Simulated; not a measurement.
A (001) slab of InGaAs$_{2}$ (P-4m2 (No. 115)), 8 planes, outer planes As (top) and In (bottom), with 8 atoms (In2Ga2As4) in a surface cell of A = 17.716 Å², as cut from the bulk:

```xyz
8
Lattice="4.2091 0.0000 0.0000 0.0000 4.2091 0.0000 0.0000 0.0000 25.3839" Properties=species:S:1:pos:R:3 pbc="T T T"
In    0.0000    0.0000    7.5000
As    2.1045    0.0000    9.1156
Ga    2.1045    2.1045   10.4999
As    0.0000    2.1045   11.8842
In    0.0000    0.0000   13.4997
As    2.1045    0.0000   15.1153
Ga    2.1045    2.1045   16.4996
As    0.0000    2.1045   17.8839
```

Theory: DFT PBE, scalar-relativistic, plane waves, PAW. Plane waves to 420 eV, a k mesh through Γ of 8×8×1 on the computed 8-atom cell and Gaussian smearing (0.10 eV); no spin polarisation. A dipole correction removes the field between periodic images along c.

Against the same 8 atoms in the bulk, the slab as cut lies 2.898 eV higher and the relaxed slab 2.856 eV higher.

(1) Work out the surface energy before and after relaxation.

(2) What is the ideal work of this cut, per area?

Results:

(1) The slab has two faces, so γ = (E_slab − N·E_bulk)/(2A), the mean of both. As cut: 2.898/(2 × 17.716) = 0.0818 eV/Å², and 1 eV/Å² = 16.02 J/m², so γ = 1.31 J/m². Relaxed: 2.856/(2 × 17.716) = 0.0806 eV/Å² = 1.29 J/m². Relaxation recovers 1.4 % of the cost of cutting.

(2) Griffith's ideal work is 2γ: 2.62 J/m² if the new faces stay rigid, 2.58 J/m² if they relax. Other cuts parallel to this plane can cost less. One thickness was run, 8 planes, so γ can still shift with it.

The cost of this cut is almost entirely that of breaking bonds: each surface cell loses two In-As bonds, and relaxation lowers γ only from 1.31 to 1.29 J/m². That small gain shouldn't be read as a sign that the cut faces are close to their preferred structure. On (001) faces of III-V semiconductors, the main energy gain usually comes from dimerisation and from reconstructions that empty the cation dangling bonds and fill those on the anions. A cell with one atom per plane can't host either pairing within a layer or ordered vacancies, so relaxation is probably limited largely to changes in layer spacing. The partly filled dangling bonds therefore remain a likely source of high surface energy, although charge transfer from the In face to the As face may relieve some of it. The relaxed value thus describes unreconstructed faces, and larger surface cells would probably lower it noticeably. Because the two terminations are chemically different, their mean doesn't show which face is the more costly.

Wall-clock times, where recorded: PBE single point (2 runs, 4 to 8 atoms), 20 s to 2.1 min each on one thread of Arm Neoverse V2; PBE cell relaxation (4 atoms), 80 s on one thread of Intel Xeon 6975P-C (Granite Rapids); PBE relaxation (8 atoms), 6.8 min on one thread of Arm Neoverse V2. Launch command: `dft run input.yaml --threads 1 --pin off --max-ram 2560MiB --backend cpu --events-out ev --progress --plain --runs-dir out`. Each time covers all that its run computed. The machines were shared, so the times are rough. The program was a development build.
